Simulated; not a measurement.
TiAs:

```
As Ti
1.0
     3.68019    0.00000    0.00000
    -1.84009    3.18714    0.00000
     0.00000    0.00000    6.02367
As Ti
2 2
Direct
  0.33333 0.66667 0.25000
  0.66667 0.33333 0.75000
  0.00000 0.00000 0.00000
  0.00000 0.00000 0.50000
```

The cell is a database's computed one.

| Item | Value |
| --- | --- |
| Program | unnamed code |
| Task | relaxation of cell and atoms |
| Functional | revPBE |
| Potentials or basis | built-in PAW |
| Cutoff | 420 eV (not typed: the program's choice for these potentials) |
| k mesh | 8 × 8 × 5 |
| Occupations | fermi-dirac, width 0.05 eV |
| Spin | no spin polarisation |

At the start: volume 17.66 Å³/atom.

Where does the relaxation end?

It ends after 5 steps and the volume is 18.08 Å³/atom (+2.4 %); space group P6_3/mmc (No. 194, to 0.05 Å).

The path:
```
step  energy change (eV)  largest force (eV/Å)  volume (Å³)
   1              0.0000                0.0000        70.65
   2             -0.0187                0.0000        73.09
   3             -0.0220                0.0000        72.37
   4             -0.0220                0.0000        72.32
   5             -0.0222                0.0000        72.32
```

Final structure:
```xyz
4
Lattice="3.6818 0.0000 0.0000 -1.8409 3.1885 0.0000 0.0000 0.0000 6.1602" Properties=species:S:1:pos:R:3 pbc="T T T"
As    0.0000    2.1257    1.5400
As    1.8409    1.0628    4.6201
Ti    0.0000    0.0000    0.0000
Ti    0.0000    0.0000    3.0801
```

Caveat: the plane-wave basis is chosen anew once the cell has moved, so the energies of steps on either side of that aren't comparable; the PAW data sets come from PBE, with cores solved anew for the run's functional, which leaves a small shift of forces and pressure.

A run of the revPBE cell relaxation behind this (4 atoms in its input) took 13 s (wall time) on one thread of Intel Xeon at 2.3 GHz, with a peak memory of 0.42 GiB. The command was `dft run input.yaml --threads 1 --pin off --max-ram 3584MiB --backend cpu --events-out ev --progress --plain --runs-dir out`. The host was shared, and the program was a development build.
